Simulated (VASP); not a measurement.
TaSe2:

```
CELL_PARAMETERS angstrom
3.50985 0.00000 0.00000
-1.75492 3.03962 0.00000
0.00000 0.00000 6.59960
ATOMIC_POSITIONS crystal
Ta 0.00000 0.00000 0.00000
Se 0.33333 0.66667 0.24661
Se 0.66667 0.33333 0.75339
```

The cell is a database's computed one.

Base run:

| Property | Result |
| --- | --- |
| Program | VASP 6.6.1 |
| Functional | PBE |
| Potentials or basis | VASP PAW PBE potentials, release 64 (Ta_pv, Se) |
| Cutoff | 520 eV |
| k mesh | 9 × 9 × 4 |
| Occupations | gaussian, width 0.011 eV |
| Spin | no spin polarisation |

Its results: pressure 1.4 GPa; largest force 0.339 eV/Å.

Q: The run is repeated on the same cell with these changes: functional from PBE to PBEsol; occupations from gaussian, width 0.011 eV to fermi-dirac, width 0.05 eV. What comes out?

A: Pressure -2.4 GPa; largest force 0.059 eV/Å.

Caveats: this functional lacks dispersion, which binds the layers, so the pressure and a relaxed spacing across them are unreliable; the PAW data sets were made with another functional, which shifts forces and pressure a little (some runs).

Wall-clock times with 3 atoms in the input: PBE single point, 37 s on one MPI rank of Intel Xeon Platinum 8488C (Sapphire Rapids); PBEsol band structure, 65 s on one MPI rank of Intel Xeon 6975P-C (Granite Rapids). This isn't a like-for-like benchmark. The hosts were shared with other jobs, which can slow a run.
